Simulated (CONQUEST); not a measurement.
LiHg:

```
Hg Li
1.0
     3.28700    0.00000    0.00000
     0.00000    3.28700    0.00000
     0.00000    0.00000    3.28700
Hg Li
1 1
Direct
  0.50000 0.50000 0.50000
  0.00000 0.00000 0.00000
```

```yaml
Program: CONQUEST 1.3
Task: single point
Functional: PBE
Potentials_or_basis: PseudoDojo NC PBE, DZ, grid cutoff 120 Ha
k_mesh: 8 × 8 × 8
Occupations: fermi-dirac, width 0.05 eV
Spin: no spin polarisation
```

On this cell: pressure 11.5 GPa; largest force zero by symmetry; band gap on the k mesh none (metal or under the smearing width).

The same run follows on a disturbed copy (atoms moved at random, drawn with an rms of 0.05 Å):

```
Hg Li
1.0
     3.28700    0.00000    0.00000
     0.00000    3.28700    0.00000
     0.00000    0.00000    3.28700
Hg Li
1 1
Cartesian
  1.6917 1.6696 1.6108
  3.2355 3.2822 0.0511
```

Task: What changes?

Result: The energy (extrapolated to zero smearing) moves by +12.8 meV/atom; pressure 11.1 GPa; largest force 0.394 eV/Å; band gap on the k mesh none (metal or under the smearing width).

Forces on the atoms (eV/Å):
```
Hg  -0.290 -0.078  0.237
Li   0.293  0.088 -0.248
```

Stress tensor (GPa, compression positive):
```
10.88  0.09 -0.21
 0.09 11.39 -0.06
-0.21 -0.06 11.12
```

Caveats: the atomic basis is small; the basis of atomic orbitals isn't converged, which shifts pressures, moduli and gaps.

Run times: of two timed runs behind this (PBE single point), the shorter took 31 s of wall time and the longer 34 s, on one thread of Intel Xeon Platinum 8488C (Sapphire Rapids). Launch command: `OMP_NUM_THREADS=1 Conquest`. The hosts were shared with other jobs.
